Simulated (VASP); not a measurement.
# Mg3Sb2 (P-3m1) in VASP: settings compared

One crystal, Mg3Sb2, is run at these levels: PBE, BLYP+D3; tasks: single point, relaxation of cell and atoms.

Program: VASP 6.6.1. These are calculated values, not measurements. Logs are shortened: lines on timing, memory, paths and dates and some standing lists are left out, and cuts for length are marked.

## 1. Starting point

It takes space group P-3m1 (No. 164, trigonal). The conventional cell has a = 4.582 Å, b = 4.582 Å, c = 7.244 Å, α = 90.00°, β = 90.00°, γ = 120.00°. Sb (site symmetry 3m) has 7 Mg at 2.82 to 3.15 Å as nearest neighbours. Mg (site symmetry -3m) is surrounded by 6 Sb at 3.15 Å. Around Mg (site symmetry 3m) lie 4 Sb at 2.82 to 2.86 Å.

## 2. Single point, PBE

INCAR

```
SYSTEM = Mg3Sb2
PREC = Accurate
ENCUT = 520
EDIFF = 1E-6
ISMEAR = 0
SIGMA = 0.012
LREAL = .FALSE.
LASPH = .TRUE.
NELM = 100
ALGO = Normal
ISIF = 2
LWAVE = .FALSE.
LCHARG = .TRUE.
GGA = PE
LELF = .TRUE.
LVHAR = .TRUE.
NBANDS = 16
```

KPOINTS

```
regular mesh
0
G
  7 7 4
  0 0 0
```

POSCAR

```
Mg3Sb2
1.0
    4.5820000000      0.0000000000      0.0000000000
   -2.2910000000      3.9681284001      0.0000000000
    0.0000000000      0.0000000000      7.2440000000
Sb Mg
2 3
Direct
    0.6666666667      0.3333333333      0.7650000000
    0.3333333333      0.6666666667      0.2350000000
    0.0000000000      0.0000000000      0.0000000000
    0.6666666667      0.3333333333      0.3700000000
    0.3333333333      0.6666666667      0.6300000000
```

Potentials or basis: VASP PAW PBE potentials, release 64 (Sb, Mg).

Launch:

```sh
> cat potpaw_PBE.64/Sb/POTCAR potpaw_PBE.64/Mg/POTCAR > POTCAR
> mpirun -np 1 vasp_std > vasp.out
```

OUTCAR:

```text
SYSTEM = Mg3Sb2
   PREC = Accurate
   ENCUT = 520
   EDIFF = 1E-6
   ISMEAR = 0
   LREAL = .FALSE.
   LASPH = .TRUE.
   NELM = 100
   ISIF = 2
   GGA = PE

 ion  position               nearest neighbor table
   1  0.667  0.333  0.765-   5 2.82   5 2.82   5 2.82   4 2.86   3 3.15   3 3.15   3 3.15
   2  0.333  0.667  0.235-   4 2.82   4 2.82   4 2.82   5 2.86   3 3.15   3 3.15   3 3.15
   3  0.000  0.000  0.000-   1 3.15   2 3.15   2 3.15   1 3.15   1 3.15   2 3.15
   4  0.667  0.333  0.370-   2 2.82   2 2.82   2 2.82   1 2.86   5 3.25   5 3.25   5 3.25
   5  0.333  0.667  0.630-   1 2.82   1 2.82   1 2.82   2 2.86   4 3.25   4 3.25   4 3.25

  LATTYP: Found a hexagonal cell.
 ALAT       =     4.5820000000
 C/A-ratio  =     1.5809690092

  Lattice vectors:

 A1 = (   4.5820000000,   0.0000000000,   0.0000000000)
 A2 = (  -2.2910000000,   3.9681284001,   0.0000000000)
 A3 = (   0.0000000000,   0.0000000000,   7.2440000000)

Analysis of symmetry for initial positions (statically):
=====================================================================
 Subroutine PRICEL returns:
 Original cell was already a primitive cell.

 Routine SETGRP: Setting up the symmetry group for a
 hexagonal supercell.

 Subroutine GETGRP returns: Found 12 space group operations
 (whereof 12 operations were pure point group operations)
 out of a pool of 24 trial point group operations.

The static configuration has the point symmetry D_3d.

Analysis of symmetry for dynamics (positions and initial velocities):
=====================================================================
 Subroutine PRICEL returns:
 Original cell was already a primitive cell.

 Routine SETGRP: Setting up the symmetry group for a
 hexagonal supercell.

 Subroutine GETGRP returns: Found 12 space group operations
 (whereof 12 operations were pure point group operations)
 out of a pool of 24 trial point group operations.

The dynamic configuration has the point symmetry D_3d.

 Subroutine INISYM returns: Found 12 space group operations
 (whereof 12 operations are pure point group operations),
 and found     1 'primitive' translations

----------------------------------------------------------------------------------------

                                     Primitive cell

  volume of cell :     131.7101

  direct lattice vectors                    reciprocal lattice vectors
     4.582000000  0.000000000  0.000000000     0.218245308  0.126003987  0.000000000
    -2.291000000  3.968128400  0.000000000     0.000000000  0.252007974  0.000000000
     0.000000000  0.000000000  7.244000000     0.000000000  0.000000000  0.138045279

  length of vectors
     4.582000000  4.582000000  7.244000000     0.252007974  0.252007974  0.138045279

  position of ions in fractional coordinates (direct lattice)
     0.666666667  0.333333333  0.765000000
     0.333333333  0.666666667  0.235000000
     0.000000000  0.000000000  0.000000000
     0.666666667  0.333333333  0.370000000
     0.333333333  0.666666667  0.630000000

  ion indices of the primitive-cell ions
   primitive index   ion index
                 1           1
                 2           2
                 3           3
                 4           4
                 5           5

----------------------------------------------------------------------------------------

 KPOINTS: regular mesh

Automatic generation of k-mesh.
 Grid dimensions read from file:
 generate k-points for:    7    7    4

 Generating k-lattice:

  Cartesian coordinates                     Fractional coordinates (reciprocal lattice)
     0.031177901  0.018000570  0.000000000     0.142857143  0.000000000  0.000000000
     0.000000000  0.036001139  0.000000000     0.000000000  0.142857143  0.000000000
     0.000000000  0.000000000  0.034511320     0.000000000  0.000000000  0.250000000

  Length of vectors
     0.036001139  0.036001139  0.034511320

  Shift w.r.t. Gamma in fractional coordinates (k-lattice)
     0.000000000  0.000000000  0.000000000

 Subroutine IBZKPT returns following result:
 ===========================================

 Found     28 irreducible k-points:

 Following reciprocal coordinates:
            Coordinates               Weight
  0.000000  0.000000  0.000000      1.000000
  0.142857 -0.000000  0.000000      6.000000
  0.285714 -0.000000  0.000000      6.000000
  0.428571 -0.000000  0.000000      6.000000
  0.142857  0.142857  0.000000      6.000000
  0.285714  0.142857  0.000000     12.000000
[... 16 lines left out ...]
  0.285714 -0.000000  0.500000      6.000000
  0.428571 -0.000000  0.500000      6.000000
 [... further k-points ...]
   k-points           NKPTS =     28   k-points in BZ     NKDIM =     28   number of bands    NBANDS=     16
   number of dos      NEDOS =    301   number of ions     NIONS =      5
   total plane-waves  NPLWV =  69984
   dimension x,y,z NGX =    36 NGY =   36 NGZ =   54
   dimension x,y,z NGXF=    72 NGYF=   72 NGZF=  108
   ions per type =               2   3
   NGX,Y,Z   is equivalent  to a cutoff of  13.06, 13.06, 12.39 a.u.
   NGXF,Y,Z  is equivalent  to a cutoff of  26.12, 26.12, 24.79 a.u.
 SYSTEM =  Mg3Sb2
   PREC   = accura    normal or accurate (medium, high low for compatibility)
   ISTART =      0    job   : 0-new  1-cont  2-samecut
   ICHARG =      2    charge: 1-file 2-atom 10-const
   ISPIN  =      1    spin polarized calculation?
   LNONCOLLINEAR =      F non collinear calculations
   LSORBIT =      F    spin-orbit coupling
   LASPH  =      T    aspherical Exc in radial PAW
   ENCUT  =  520.0 eV  38.22 Ry    6.18 a.u.   8.52  8.52 13.47*2*pi/ulx,y,z
   NELM   =    100;   NELMIN=  2; NELMDL= -5     # of ELM steps
   EDIFF  = 0.1E-05   stopping-criterion for ELM
   LREAL  =      F    real-space projection
   EDIFFG = 0.1E-04   stopping-criterion for IOM
   NSW    =      0    number of steps for IOM
   IBRION =     -1    ionic relax: 0-MD 1-quasi-New 2-CG
   NFREE  =      0    steps in history (QN), initial steepest desc. (CG)
   ISIF   =      2    stress and relaxation
   ISYM   =      2    0-nonsym 1-usesym 2-fastsym
   POTIM  = 0.5000    time-step for ionic-motion
   TEBEG  =    0.0;   TEEND  =   0.0 temperature during run
   PSTRESS=    0.0 pullay stress
   NELECT =      16.0000    total number of electrons
[... 9 lines left out ...]
  volume/ion in A,a.u.               =      26.34       177.76
  Fermi-wavevector in a.u.,A,eV,Ry     =   0.810790  1.532171  8.944205  0.657381
  Thomas-Fermi vector in A             =   1.920030
   LORBIT       =      0    0 simple, 1 ext, 2 COOP (PROOUT), +10 PAW based schemes
   GGA     = PE    functional components
   LHFCALC =     F    Hartree Fock is set to
   AEXX    =    0.0000 exact exchange contribution
   IVDW    =     0    specifies the selected vdW correction
   LEPSILON=     F    determine dielectric tensor
   LRPA    =     F    only Hartree local field effects (RPA)
 non-spin polarized calculation
 Gauss-broadening in eV      SIGMA  =   0.01
  energy-cutoff  :      520.00
  volume of cell :      131.71
 maximum number of plane-waves:      3591
 NGX is ok and might be reduce to    36
   NGX = 17   NGY = 17   NGZ = 27

 number of electron      15.9999999 magnetization

 Free energy of the ion-electron system (eV)
  ---------------------------------------------------
  ext. energy  EPLUGINS =         0.00000000
  ---------------------------------------------------
  free energy    TOTEN  =       -14.60393185 eV

  energy without entropy =      -14.60393185  energy(sigma->0) =      -14.60393185

 E-fermi :   4.4227     XC(G=0):  -8.7633

 val. band max:        4.3411844562   @ k =   0.0000   0.0000   0.0000
 cond. band min:       4.6829467260   @ k =   0.0000   0.4286   0.2500
 fundamental gap:      0.3417622698
 Fermi energy:         4.4226800548

 k-point     1 :       0.0000    0.0000    0.0000
  band No.  band energies     occupation
      1      -5.8629      2.00000
      2      -4.6475      2.00000
      3      -0.4910      2.00000
      4       3.3075      2.00000
      5       3.3075      2.00000
      6       4.0258      2.00000
[... 8 lines left out ...]
     15       8.5014      0.00000
     16       9.4410      0.00000

 k-point     2 :       0.1429   -0.0000    0.0000
  band No.  band energies     occupation
      1      -5.7254      2.00000
      2      -4.5681      2.00000
      3      -0.3164      2.00000
      4       2.2002      2.00000
      5       2.9611      2.00000
      6       2.9639      2.00000
[... 8 lines left out ...]
     15       8.4943      0.00000
     16       8.9077      0.00000

 k-point     3 :       0.2857   -0.0000    0.0000
  band No.  band energies     occupation
      1      -5.3488      2.00000
      2      -4.4001      2.00000
      3       0.1754      2.00000
      4       0.7805      2.00000
      5       1.6450      2.00000
      6       2.4650      2.00000
[... 8 lines left out ...]
     15       9.3241      0.00000
     16       9.4250      0.00000

 k-point     4 :       0.4286   -0.0000    0.0000
  band No.  band energies     occupation
      1      -4.8922      2.00000
      2      -4.3486      2.00000
      3      -0.1079      2.00000
      4       0.7698      2.00000
      5       0.9836      2.00000
      6       2.1718      2.00000
[... 8 lines left out ...]
     15      10.4171      0.00000
     16      10.8503      0.00000

 k-point     5 :       0.1429    0.1429    0.0000
  band No.  band energies     occupation
      1      -5.4670      2.00000
      2      -4.4424      2.00000
      3       0.0229      2.00000
      4       1.3783      2.00000
      5       1.6036      2.00000
      6       2.7252      2.00000
[... 8 lines left out ...]
     15       9.1276      0.00000
     16       9.6913      0.00000

 k-point     6 :       0.2857    0.1429    0.0000
  band No.  band energies     occupation
      1      -5.0326      2.00000
      2      -4.3289      2.00000
      3       0.3013      2.00000
      4       0.7147      2.00000
      5       0.9453      2.00000
      6       1.8856      2.00000
[... 8 lines left out ...]
     15       9.8489      0.00000
     16      10.3759      0.00000
[... 267 lines left out ...]
 k-point    21 :       0.0000    0.0000    0.5000
  band No.  band energies     occupation
      1      -5.3746      2.00000
      2      -5.3625      2.00000
      3       1.3338      2.00000
      4       1.3999      2.00000
      5       3.5688      2.00000
      6       3.5688      2.00000
[... 8 lines left out ...]
     15       8.1718      0.00000
     16       9.0309      0.00000

 k-point    22 :       0.1429   -0.0000    0.5000
  band No.  band energies     occupation
      1      -5.2521      2.00000
      2      -5.2446      2.00000
      3       1.2493      2.00000
      4       1.3069      2.00000
      5       2.8788      2.00000
      6       2.9499      2.00000
[... 8 lines left out ...]
     15       8.9779      0.00000
     16       9.2713      0.00000

 k-point    23 :       0.2857   -0.0000    0.5000
  band No.  band energies     occupation
      1      -4.9422      2.00000
      2      -4.9311      2.00000
      3       0.4702      2.00000
      4       0.7161      2.00000
      5       2.3793      2.00000
      6       2.7193      2.00000
[... 8 lines left out ...]
     15       9.6696      0.00000
     16       9.7691      0.00000

 k-point    24 :       0.4286   -0.0000    0.5000
  band No.  band energies     occupation
      1      -4.6393      2.00000
      2      -4.6067      2.00000
      3      -0.3181      2.00000
      4      -0.0570      2.00000
      5       2.6424      2.00000
      6       2.6967      2.00000
[... 8 lines left out ...]
     15      10.1961      0.00000
     16      10.3681      0.00000

 [... further k-points ...]

------------------------ aborting loop because EDIFF is reached ----------------------------------------

  FORCE on cell =-STRESS in cart. coord.  units (eV):
  Direction    XX          YY          ZZ          XY          YZ          ZX
  --------------------------------------------------------------------------------------
  -------------------------------------------------------------------------------------
  Total        0.5882770      0.5882770      1.1736494      0.0000000      0.0000000      0.0000000
  in kB        7.1560477      7.1560477     14.2767625      0.0000000      0.0000000      0.0000000
  external PRESSURE =       9.5296193 kB  Pullay stress =       0.0000000 kB

 VOLUME and BASIS-vectors are now :
 -----------------------------------------------------------------------------
  energy-cutoff  :      520.00
  volume of cell :      131.71
      direct lattice vectors                 reciprocal lattice vectors
     4.582000000  0.000000000  0.000000000     0.218245308  0.126003987  0.000000000
    -2.291000000  3.968128400  0.000000000     0.000000000  0.252007974  0.000000000
     0.000000000  0.000000000  7.244000000     0.000000000  0.000000000  0.138045279

 POSITION                                       TOTAL-FORCE (eV/Angst)
 -----------------------------------------------------------------------------------
      2.29100      1.32271      5.54166         0.000000      0.000000      0.497010
     -0.00000      2.64542      1.70234        -0.000000      0.000000     -0.497010
      0.00000      0.00000      0.00000        -0.000000      0.000000      0.000000
      2.29100      1.32271      2.68028         0.000000      0.000000     -0.152003
     -0.00000      2.64542      4.56372        -0.000000     -0.000000      0.152003
 -----------------------------------------------------------------------------------
    total drift:                               -0.000000      0.000000      0.000000

  FREE ENERGIE OF THE ION-ELECTRON SYSTEM (eV)
  ---------------------------------------------------
  free  energy   TOTEN  =       -14.6039318527 eV

  energy  without entropy=      -14.6039318527  energy(sigma->0) =      -14.60393185
```

Run time: 49 s. Hardware: 1 thread of Intel Xeon Platinum 8375C at 2.90GHz (Ice Lake), shared host; peak memory 0.26 GiB.

Results:

```
Free energy            : -14.6039 eV
Pressure               : 1.0 GPa
Largest force          : 0.497 eV/Å
Band gap on the k mesh : 0.34 eV, indirect (least direct gap 1.17 eV)
```

Forces on the atoms (eV/Å):
```
Sb   0.000  0.000  0.497
Sb   0.000  0.000 -0.497
Mg   0.000  0.000  0.000
Mg   0.000  0.000 -0.152
Mg   0.000  0.000  0.152
```

Caveat: spin-orbit coupling is left out, which moves the levels of the heavy elements; an odd mesh through Γ misses points on the zone boundary, where band edges often lie.

## 3. Single point, PBE

INCAR

```
SYSTEM = Mg3Sb2
PREC = Accurate ; ENCUT = 520
EDIFF = 1E-7 ; ISMEAR = 0
SIGMA = 0.014 ; LREAL = .FALSE.
LASPH = .TRUE. ; NELM = 80
ALGO = Normal ; ISIF = 2
LWAVE = .FALSE. ; LCHARG = .TRUE.
GGA = PE ; LELF = .TRUE.
LVHAR = .TRUE. ; NBANDS = 16
```

KPOINTS

```
Automatic mesh
0
G
  7 7 4
  0 0 0
```

POSCAR is that of step 2.

Potentials or basis: VASP PAW PBE potentials, release 64 (Sb, Mg).

Launch:

```sh
> cat potpaw_PBE.64/Sb/POTCAR potpaw_PBE.64/Mg/POTCAR > POTCAR
> mpirun -np 1 vasp_std > vasp.out
```

It took 25 s on 1 thread of Intel Xeon 6975P-C (Granite Rapids), shared host; peak memory 0.26 GiB.

Results (log left out):

```
Free energy            : -14.6039 eV
Pressure               : 1.0 GPa
Largest force          : 0.497 eV/Å
Band gap on the k mesh : 0.34 eV, indirect (least direct gap 1.17 eV)
```

Forces in eV/Å, atoms in the order of the input:
```
Sb   0.000  0.000  0.497
Sb   0.000  0.000 -0.497
Mg   0.000  0.000  0.000
Mg   0.000  0.000 -0.152
Mg   0.000  0.000  0.152
```

Stress tensor (GPa, compression positive):
```
0.72 0.00 0.00
0.00 0.72 0.00
0.00 0.00 1.43
```

Levels at points of the mesh, in eV from the valence-band top:
```tsv
k point	band 4	band 5	band 6	band 7	band 8	band 9	band 10	band 11	band 12	band 13
(0.00, 0.00, 0.00)	-1.03	-1.03	-0.32	-0.32	0.00	1.17	1.34	3.14	3.14	4.07
(0.00, 0.00, 0.50)	-2.94	-0.77	-0.77	-0.60	-0.60	1.87	1.95	2.83	2.83	3.59
```

Caveat: spin-orbit coupling is left out, which moves the levels of the heavy elements; an odd mesh through Γ misses points on the zone boundary, where band edges often lie.

## 4. Relaxation of cell and atoms, BLYP+D3

INCAR

```
SYSTEM = Mg3Sb2
PREC = Accurate ; ENCUT = 600
EDIFF = 1E-6 ; ISMEAR = -1
SIGMA = 0.05 ; LREAL = .False.
LASPH = .True. ; NELM = 60
ALGO = Fast ; ISIF = 3
LWAVE = .False. ; LCHARG = .False.
GGA = B5 ; ALDAX = 1.0
AGGAX = 1.0 ; AGGAC = 1.0
ALDAC = 0.0 ; IVDW = 11
VDW_S6 = 1.0 ; VDW_S8 = 1.682
VDW_SR = 1.094 ; VDW_SR8 = 1.0
IBRION = 2 ; NSW = 40
EDIFFG = -0.01
```

KPOINTS

```
Automatic mesh
0
Gamma
  7 7 4
  0 0 0
```

POSCAR is that of step 3.

Launch:

```sh
> cat potpaw_PBE.64/Sb/POTCAR potpaw_PBE.64/Mg/POTCAR > POTCAR
> mpirun -np 1 vasp_std > vasp.out
```

Wall time 3.3 min (1 thread of Intel Xeon 6975P-C (Granite Rapids), shared host); peak memory 0.35 GiB.

It converged, with:

| Item | Value |
| --- | --- |
| Free energy | -13.8171 eV |
| Relaxed volume | 26.43 Å³/atom |
| Relaxed cell | a = 4.558 Å, b = 4.558 Å, c = 7.343 Å, α = 90.00°, β = 90.00°, γ = 120.00° |
| Space group after relaxing (to 0.05 Å) | P-3m1 (No. 164) |
| Energy gained by relaxing | 3.6 meV/atom |
| Ionic steps | 7 |
| Pressure after relaxing | 0.0 GPa |
| Band gap on the k mesh | 0.40 eV, indirect (least direct gap 1.29 eV) |
| Dispersion energy per atom | -0.480 eV |

Forces in eV/Å, atoms in the order of the input:
```
Sb   0.000  0.000 -0.001
Sb   0.000  0.000  0.001
Mg   0.000  0.000  0.000
Mg   0.000  0.000 -0.002
Mg   0.000  0.000  0.002
```

The path:
```
step  energy change (eV)  largest force (eV/Å)  pressure (GPa)  volume (Å³)
   1              0.0000                0.2647            0.32       131.71
   2             -0.0154                0.1036           -0.10       132.69
   3             -0.0169                0.0433           -0.26       133.11
   4             -0.0178                0.0348           -0.01       132.30
   5             -0.0178                0.0332            0.04       132.16
   6             -0.0180                0.0178            0.03       132.14
   7             -0.0181                0.0020            0.01       132.13
```

Final structure:
```cif
data_structure
_symmetry_space_group_name_H-M 'P 1'
_symmetry_Int_Tables_number 1
_cell_length_a 4.5583
_cell_length_b 4.5583
_cell_length_c 7.3430
_cell_angle_alpha 90.000
_cell_angle_beta 90.000
_cell_angle_gamma 120.000
_cell_volume 132.13
loop_
_atom_site_label
_atom_site_type_symbol
_atom_site_fract_x
_atom_site_fract_y
_atom_site_fract_z
_atom_site_occupancy
Sb1 Sb 0.66667 0.33333 0.76874 1
Sb2 Sb 0.33333 0.66667 0.23126 1
Mg1 Mg 0.00000 0.00000 0.00000 1
Mg2 Mg 0.66667 0.33333 0.36810 1
Mg3 Mg 0.33333 0.66667 0.63190 1
```

Levels at points of the mesh, in eV from the valence-band top:
```csv
k point,band 4,band 5,band 6,band 7,band 8,band 9,band 10,band 11,band 12
"(0.00, 0.00, 0.00)",-0.89,-0.89,-0.24,-0.24,0.00,1.29,1.61,3.38,3.38
"(0.00, 0.00, 0.50)",-2.87,-0.64,-0.64,-0.51,-0.51,2.11,2.22,3.06,3.06
```

Caveat: the PAW data sets were made with another functional, which shifts forces and pressure a little; spin-orbit coupling is left out, which moves the levels of the heavy elements; an odd mesh through Γ misses points on the zone boundary, where band edges often lie. Zero-point motion and thermal expansion aren't in these numbers.

## 5. Summary

```tsv
task	level	cell	cutoff (eV)	smearing	gap on the mesh (eV)	pressure (GPa)	largest force (eV/Å)
single point	PBE	as given	520	gaussian 0.012 eV	0.34	1.0	0.50
single point	PBE	as given	520	gaussian 0.014 eV	0.34	1.0	0.50
relaxation of cell and atoms	BLYP+D3	relaxed	600	fermi-dirac 0.05 eV	0.40	0.0	-
```

Alike in all rows: potentials or basis VASP PAW PBE potentials, release 64 (Sb, Mg); no spin polarisation; k mesh 7 × 7 × 4.

Caveats: spin-orbit coupling is left out, which moves the levels of the heavy elements; an odd mesh through Γ misses points on the zone boundary, where band edges often lie; the PAW data sets were made with another functional, which shifts forces and pressure a little (some runs).

Total energies depend on the potentials used, so only differences within one code and one set of settings carry meaning.
